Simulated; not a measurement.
Ta2O5:

```xyz
7
Lattice="3.8414 0.0000 0.0000 0.0000 3.8627 0.0000 -1.8189 0.0000 6.5290" Properties=species:S:1:pos:R:3 pbc="T T T"
Ta    0.9667    0.0000    1.3625
Ta    1.0558    0.0000    5.1665
O     1.0112    0.0000    3.2645
O     2.8771    0.0000    0.8447
O    -0.8547    0.0000    5.6843
O     0.9311    1.9314    1.3167
O     1.0914    1.9314    5.2123
```

The cell comes from a database or a generator and needn't be the stable form of this composition.

Base run:

```yaml
Program: an electronic-structure code
Functional: PBE
Potentials_or_basis: built-in PAW
Cutoff: 250 eV
Density_cutoff: 1000 eV
k_mesh: 7 × 7 × 4
Occupations: fermi-dirac, width 0.05 eV
Spin: no spin polarisation
```

Its results: band gap on the k mesh 2.42 eV, indirect (least direct gap 2.91 eV); pressure 3.7 GPa; largest force 0.157 eV/Å.

The run is repeated on the same cell with these changes: functional from PBE to PBEsol; cutoff from 250 eV to 420 eV (not typed: the program's choice for these potentials); hubbard terms from none to Ta d U = 8 eV; hubbard projectors from none to ortho-atomic (the default). What comes out?

Band gap on the k mesh 3.37 eV, indirect (least direct gap 3.97 eV); pressure 3.2 GPa; largest force 0.265 eV/Å.

Several settings changed at once, so the effect can't be laid on one alone.

Caveats: spin-orbit coupling is left out, which moves the levels of the heavy elements; odd divisions of the mesh miss points on the zone boundary, where band edges often lie, so the gap on the mesh can be too wide (some runs); the pressure holds a Pulay correction of +67.5 GPa for the finite cutoff (some runs); the cutoff lies under the one recommended for these potentials (some runs); the k mesh misses the band edges, so the gap on the mesh is wider than the one along the path (some runs); the PAW data sets come from PBE, with cores solved anew for the run's functional, which leaves a small shift of forces and pressure (some runs).

Wall time of the runs with 7 atoms in the input: PBE single point, 1.9 s; PBEsol+U band structure, 8.9 s. They ran on 4 threads of Arm Neoverse V2. Launch command: `dft run input.yaml --threads 4 --pin off --max-ram 11264MiB --backend cpu --events-out ev --progress --plain --runs-dir out`. This isn't a like-for-like benchmark. The hosts were shared, so the times are rough. The program was a development build.
